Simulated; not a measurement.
## One atom moved along a line in SiO2

Method: DFT r2SCAN, scalar-relativistic, plane waves, PAW. Cutoff 500 eV, Γ-centred 6×6×4 k-points, Gaussian smearing of 0.05 eV. No spin polarisation. Energies are free energies at this smearing, counted from the undisturbed cell; pressure is positive in compression.

The starting cell (relaxed at this level):

```
Si O
1.0
     4.92497    0.00000    0.00000
    -2.46248    4.26515    0.00000
     0.00000    0.00000    5.41747
Si O
3 6
Direct
  0.46935 0.00000 0.33333
  0.00000 0.46935 0.66667
  0.53065 0.53065 0.00000
  0.41339 0.26840 0.21493
  0.73160 0.14499 0.54827
  0.85501 0.58661 0.88160
  0.26840 0.41339 0.78507
  0.14499 0.73160 0.45173
  0.58661 0.85501 0.11840
```

Atom 1 (Si) is moved by x along the Cartesian unit vector (-0.581, 0.710, -0.398); the cell and all other atoms stay fixed.

| x (Å) | ΔE (meV/cell) | force along x on the moved atoms (eV/Å) | gap on the mesh (eV) |
| --- | --- | --- | --- |
| -0.2000 | 701.4 | 5.98 | 6.03 |
| -0.1500 | 424.7 | 5.04 | 6.25 |
| -0.1000 | 203.2 | 3.76 | 6.43 |
| -0.0500 | 54.7 | 2.11 | 6.56 |
| 0.0000 | 0.0 | 0.00 | 6.59 |
| 0.0500 | 63.7 | -2.65 | 6.56 |
| 0.1000 | 275.8 | -5.96 | 6.46 |
| 0.1500 | 673.2 | -10.09 | 6.34 |
| 0.1750 | 955.5 | -12.53 | 6.27 |
| 0.2000 | 1302.3 | -15.26 | 6.20 |

Timing: 10 of the runs behind this (r2SCAN single point; inputs of 9 atoms) needed 9.4 to 15 s of wall time each (median 12 s), on 2 threads of Intel Xeon 6975P-C (Granite Rapids) or virtual AMD Turin (Zen 5). Launch command: `dft run input.yaml --threads 2 --pin off --max-ram 5120MiB --backend cpu --events-out ev --progress --plain --runs-dir out`. The hosts were shared, so the times are rough. The program was a development build.
